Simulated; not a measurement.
**NbInS2: single points about a listed cell**

A set of self-consistent runs on NbInS2 under further strains and shifts, distortions that keep the symmetry, to map its energy surface near the listed cell.

Method: DFT PBEsol, scalar-relativistic, plane waves, PAW.

## Step 1: Starting point

It takes space group P-6m2 (No. 187, hexagonal). Conventional cell: a = 3.339 Å, b = 3.339 Å, c = 8.746 Å, α = 90.00°, β = 90.00°, γ = 120.00°. Nb (site symmetry -6m2) is surrounded by 6 S at 2.48 Å. In (site symmetry -6m2) has 2 S at 2.81 Å as nearest neighbours. S (site symmetry 3m) is surrounded by 3 Nb at 2.48 Å and 1 In at 2.81 Å.

Structure file:

```
CELL_PARAMETERS angstrom
3.33886 0.00000 0.00000
-1.66943 2.89154 0.00000
0.00000 0.00000 8.74561
ATOMIC_POSITIONS crystal
Nb 0.66667 0.33333 0.50000
In 0.33333 0.66667 0.00000
S 0.33333 0.66667 0.67895
S 0.33333 0.66667 0.32105
```

The structure comes from the Materials Project (structure only).

## Step 2: A change within the space group

Against the listed cell: strain xx, yy, zz, yz, xz, xy = +1.0, +1.0, +10.0, +0.0, +0.0, +0.0 %; atoms moved by 0.10 Å root mean square, at most 0.14 Å.

Contents of input.yaml:

```yaml
crystal:
  lattice:
    - [3.3708468994, 0.0, 0.0]
    - [-1.6854234496, 2.9192390471, 0.0]
    - [0.0, 0.0, 9.6164951278]
  atoms:
    - { symbol: Nb, position: [0.66666667, 0.33333333, 0.5] }
    - { symbol: In, position: [0.33333333, 0.66666667, 0.0] }
    - { symbol: S, position: [0.33333333, 0.66666667, 0.6627759217] }
    - { symbol: S, position: [0.33333333, 0.66666667, 0.3372240783] }
basis:
  ecutwfc: 420
kpoints:
  mp_grid: { grid: [15, 15, 6] }
hamiltonian:
  xc: pbesol
scf:
  occupations: { method: gaussian, width: 0.1 }
output:
  forces: true
  stress: true
  eigenvalues: true
```

The log of the run, shortened:

```text
Warning: RAYON_NUM_THREADS=1 ignored (pool sized by the plan → 1); use --threads N
[...]
Pseudopotentials: kind: paw
Pseudopotential: Nb, paw, valence charge 13, recommended cutoff 420 eV (normal), Nb.paw
Pseudopotential: In, paw, valence charge 13, recommended cutoff 420 eV (normal), In.paw
Pseudopotential: S, paw, valence charge 6, recommended cutoff 420 eV (normal), S.paw
Functional definition: PBEsol
[...]
Crystal: 4 atoms, lattice volume = 94.629 Å³
Basis set: ecut = 420 eV, 1869 PW (Γ), exchange–correlation on 48×48×144 points (8 copies of the dense FFT grid, shifted against one another)
Bands: 23, of which v1, the nominal top of the filled ones, is band 19 counted from 1 (18 counted from 0)
Symmetry: 12 space group operations
Space group: P-6m2 (ITA 187), of the structure as read, at distance tolerance 4.6e-5 Å
k-points: 108 of 1350 (time reversal used)
[...]
SCF iter   1: F=—  HF=-11794.196988 eV  |F-HF|=—  |Δ(HF+E_count)|=         —  Δρ=5.05e-3  dr2=3.12e-2  ethr=1.77e-3  ⟨swp⟩=5.7  Hψ=11531  notcnv=0
[...]
SCF iter   6: F=-11794.193665 eV  HF=-11794.193665 eV  |F-HF|=1.51e-8  |Δ(HF+E_count)|=   9.14e-8  Δρ=5.37e-6  dr2=2.42e-8  ethr=2.63e-10  ⟨swp⟩=5.7  Hψ=10859  notcnv=0
[...]
SCF converged after 6 iterations
Free energy (F): -11794.193665 eV
[...]
E sigma→0 (E₀):  -11794.188099 eV
Entropy (-TS):   -0.011133 eV (-2.783 meV/atom)
Fermi energy:    8.087378 eV
[...]
--- Forces (eV/Å), atoms counted from 1 ---
  atom   1  Nb     0.00000000    -0.00000000    -0.00000000
  atom   2  In    -0.00000000    -0.00000000     0.00000000
  atom   3  S     -0.00000000    -0.00000000    -0.20392557
  atom   4  S     -0.00000000    -0.00000000     0.20392557
[...]
--- Stress (GPa, compression-positive) ---
       -4.957972      -0.000000      -0.000000
        0.000000      -4.957972      -0.000000
       -0.000000      -0.000000      -7.802995
  P = ⅓ Tr σ = -5.9063 GPa (-59.063 kbar)
--- Band table (eV; the first three rows and the last of 108) ---
  k-point 0: bands = ["-46.7702", "-22.9011", "-22.7419", "-22.7419", "-6.3919", "-6.3078", "-6.3078", "-6.1595", "-6.1595", "-5.6019", "-4.4247", "0.8394", "3.1466", "5.2895", "5.6249", "5.6249", "6.6091", "6.6091", "8.8937", "10.0438", "10.8019", "10.8019", "10.9441"]
[...]
```

Run time: 15 s. Hardware: 1 thread of an Arm CPU, shared host; peak memory 0.46 GiB.

## Step 3: A change within the space group

What differs from the listed cell: strain xx, yy, zz, yz, xz, xy = +2.3, +2.3, -6.7, +0.0, +0.0, +0.0 %; atoms moved by 0.15 Å root mean square, at most 0.21 Å.

Contents of input.yaml:

```yaml
crystal:
  lattice:
    - [3.4156877974, 0.0, 0.0]
    - [-1.7078438987, 2.958072404, 0.0]
    - [0.0, 0.0, 8.1597392816]
  atoms:
    - { symbol: Nb, position: [0.66666667, 0.33333333, 0.5] }
    - { symbol: In, position: [0.33333333, 0.66666667, 0.0] }
    - { symbol: S, position: [0.33333333, 0.66666667, 0.7032023174] }
    - { symbol: S, position: [0.33333333, 0.66666667, 0.2967976826] }
basis:
  ecutwfc: 420
kpoints:
  mp_grid: { grid: [15, 15, 6] }
hamiltonian:
  xc: pbesol
scf:
  occupations: { method: gaussian, width: 0.1 }
output:
  forces: true
  stress: true
  eigenvalues: true
```

The log of the run, shortened:

```text
Warning: RAYON_NUM_THREADS=1 ignored (pool sized by the plan → 1); use --threads N
[...]
[... 5 set-up lines as earlier in the session ...]
[...]
Crystal: 4 atoms, lattice volume = 82.445 Å³
Basis set: ecut = 420 eV, 1623 PW (Γ), exchange–correlation on 48×48×120 points (8 copies of the dense FFT grid, shifted against one another)
Bands: 23, of which v1, the nominal top of the filled ones, is band 19 counted from 1 (18 counted from 0)
[... 1 set-up line as earlier in the session ...]
Space group: P-6m2 (ITA 187), of the structure as read, at distance tolerance 4.4e-5 Å
k-points: 108 of 1350 (time reversal used)
[...]
SCF iter   1: F=—  HF=-11793.768655 eV  |F-HF|=—  |Δ(HF+E_count)|=         —  Δρ=8.28e-3  dr2=1.31e-1  ethr=1.77e-3  ⟨swp⟩=5.8  Hψ=11857  notcnv=0
[...]
SCF iter   7: F=-11793.749895 eV  HF=-11793.749895 eV  |F-HF|=2.69e-8  |Δ(HF+E_count)|=   1.47e-7  Δρ=7.51e-6  dr2=6.51e-8  ethr=2.63e-10  ⟨swp⟩=3.1  Hψ=10625  notcnv=0
[...]
SCF converged after 7 iterations
Free energy (F): -11793.749895 eV
[...]
E sigma→0 (E₀):  -11793.748413 eV
Entropy (-TS):   -0.002965 eV (-0.741 meV/atom)
Fermi energy:    10.667658 eV
[...]
--- Forces (eV/Å), atoms counted from 1 ---
  atom   1  Nb     0.00000000     0.00000000     0.00000000
  atom   2  In     0.00000000     0.00000000    -0.00000000
  atom   3  S      0.00000000     0.00000000    -3.06085620
  atom   4  S     -0.00000000     0.00000000     3.06085620
[...]
--- Stress (GPa, compression-positive) ---
      -11.295205      -0.000000      -0.000000
        0.000000     -11.295205       0.000000
       -0.000000       0.000000       2.240624
  P = ⅓ Tr σ = -6.7833 GPa (-67.833 kbar)
--- Band table (eV; the first three rows and the last of 108) ---
[... band rows left out ...]
[...]
```

Wall time 14 s (1 thread of an Arm CPU, shared host); peak memory 0.43 GiB.

## Step 4: Summary of results

```
step                             case  energy (meV/atom)  pressure (GPa)  largest force (eV/Å)  gap on the mesh (eV)
   2  a change within the space group               +0.0            -5.9                  0.20                  0.00
   3  a change within the space group             +109.9            -6.8                  3.06                  0.00
```

Energies are counted from step 2, with the smearing taken to zero. A gap of 0.00 means none on the mesh at this level.

What this shows: Among the distorted cells of the listed formula and level the largest force, 3.06 eV/Å, comes in step 3, shared by 2 atoms. The distorted cells of the listed formula and level show no gap on the mesh.
